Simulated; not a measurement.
C2H2 on the (111) surface of ZnSe, space group F-43m (No. 216) (top face towards +c; held atoms: 1, 2, 3, 4, 5, 6, 7, 8), one molecule per 55.4 Å². Starting structure (upright, lowest atom H over a bridge Zn-Se site; the molecule's atoms stand last):

```yaml
crystal:
  lattice:
    - [7.99728, 0.00000, 0.00000]
    - [-3.99864, 6.92585, 0.00000]
    - [0.00000, 0.00000, 25.40320]
  atoms:
    - { symbol: Se, position: [0.50000, 0.00000, 0.31492] }
    - { symbol: Se, position: [0.50000, 0.50000, 0.31492] }
    - { symbol: Se, position: [0.00000, 0.00000, 0.31492] }
    - { symbol: Se, position: [0.00000, 0.50000, 0.31492] }
    - { symbol: Zn, position: [0.16667, 0.83333, 0.34705] }
    - { symbol: Zn, position: [0.16667, 0.33333, 0.34705] }
    - { symbol: Zn, position: [0.66667, 0.83333, 0.34705] }
    - { symbol: Zn, position: [0.66667, 0.33333, 0.34705] }
    - { symbol: Se, position: [0.66667, 0.83333, 0.45397] }
    - { symbol: Se, position: [0.66667, 0.33333, 0.45397] }
    - { symbol: Se, position: [0.16667, 0.83333, 0.45397] }
    - { symbol: Se, position: [0.16667, 0.33333, 0.45397] }
    - { symbol: Zn, position: [0.33333, 0.66667, 0.42487] }
    - { symbol: Zn, position: [0.33333, 0.16667, 0.42487] }
    - { symbol: Zn, position: [0.83333, 0.66667, 0.42487] }
    - { symbol: Zn, position: [0.83333, 0.16667, 0.42487] }
    - { symbol: C, position: [0.75000, 0.25000, 0.62024] }
    - { symbol: C, position: [0.75000, 0.25000, 0.57279] }
    - { symbol: H, position: [0.75000, 0.25000, 0.66190] }
    - { symbol: H, position: [0.75000, 0.25000, 0.53113] }
```

The calculation used DFT PBE+D3(BJ), scalar-relativistic, plane waves, PAW. Settings: cutoff 420 eV, Γ-centred mesh 2×2×1 on the computed 20-atom cell, Gaussian smearing of 0.05 eV; no spin polarisation. The cell repeats along c with a dipole correction in the vacuum.

E_ads is per molecule, from the clean relaxed slab and the free relaxed molecule; negative means bound; no zero-point or thermal terms, forces under 0.04 eV/Å, and the free molecule is spin-polarised where open-shell. Heights count from the highest slab atom.

Q: What does it relax to?

A: E_ads = -0.16 eV; the molecule stays whole. Final structure after 23 steps:

```yaml
crystal:
  lattice:
    - [7.99728, 0.00000, 0.00000]
    - [-3.99864, 6.92585, 0.00000]
    - [0.00000, 0.00000, 25.40320]
  atoms:
    - { symbol: Se, position: [0.50000, 0.00000, 0.31492] }
    - { symbol: Se, position: [0.50000, 0.50000, 0.31492] }
    - { symbol: Se, position: [0.00000, 0.00000, 0.31492] }
    - { symbol: Se, position: [0.00000, 0.50000, 0.31492] }
    - { symbol: Zn, position: [0.16667, 0.83333, 0.34705] }
    - { symbol: Zn, position: [0.16667, 0.33333, 0.34705] }
    - { symbol: Zn, position: [0.66667, 0.83333, 0.34705] }
    - { symbol: Zn, position: [0.66667, 0.33333, 0.34705] }
    - { symbol: Se, position: [0.67609, 0.84778, 0.45433] }
    - { symbol: Se, position: [0.67539, 0.32461, 0.45442] }
    - { symbol: Se, position: [0.16701, 0.83299, 0.45188] }
    - { symbol: Se, position: [0.15222, 0.32391, 0.45433] }
    - { symbol: Zn, position: [0.33846, 0.66154, 0.43591] }
    - { symbol: Zn, position: [0.33998, 0.17554, 0.43366] }
    - { symbol: Zn, position: [0.82446, 0.66002, 0.43366] }
    - { symbol: Zn, position: [0.83357, 0.16643, 0.40617] }
    - { symbol: C, position: [0.75252, 0.24748, 0.61481] }
    - { symbol: C, position: [0.81357, 0.18643, 0.58090] }
    - { symbol: H, position: [0.69825, 0.30175, 0.64484] }
    - { symbol: H, position: [0.86751, 0.13249, 0.55065] }
```

Each end is the local minimum that its start leads to.

Wall-clock times, where recorded: PBE+D3(BJ) cell relaxation (2 atoms), 17 s; PBE+D3(BJ) single point (3 runs, 4 to 20 atoms), 14 to 50 s each; PBE+D3(BJ) relaxation (3 runs, 16 to 20 atoms), 11 to 17 min each. They ran on 4 threads of Intel Xeon at 2.5 GHz (Skylake/Cascade Lake). Launch command: `dft run input.yaml --threads 4 --pin off --max-ram 10240MiB --backend cpu --events-out ev --progress --plain --runs-dir out`. The times give a sense of scale, and aren't a controlled comparison. The hosts were shared with other jobs. The program was a development build.
